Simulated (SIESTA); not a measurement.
HgS (Metacinnabar), 2 atoms in the cell. The typed cell holds 2 atoms: a = 4.138 Å, b = 4.138 Å, c = 4.138 Å, α = 60.00°, β = 60.00°, γ = 60.00°.  The cell isn't the ideal one: atoms moved at random, drawn with an rms of 0.05 Å.

* Program: SIESTA 5.4.2
* Task: single point
* Functional: PBE
* Potentials or basis: PseudoDojo 0.4 standard (PBE files)
* Basis: DZP (energy shift 0.002 Ry)
* Grid cutoff: 800 Ry
* Energy shift: 0.002 Ry
* k mesh: 8 × 8 × 8
* Occupations: fermi-dirac, width 0.05 eV
* Spin: no spin polarisation

Potentials or basis: PseudoDojo 0.4 standard (PBE files), DZP (energy shift 0.002 Ry).

Launch:

```sh
$ siesta < HgS.fdf > HgS.out 2>&1
```

Hardware: 1 thread of Arm Neoverse V1, with other jobs on the host.

Task: How long does it take, and how much memory?

Result: It took 20 s on 1 thread of Arm Neoverse V1, with other jobs on the host, peak memory 0.22 GiB. Counts: scf iterations 10, k points 296, bands 32.
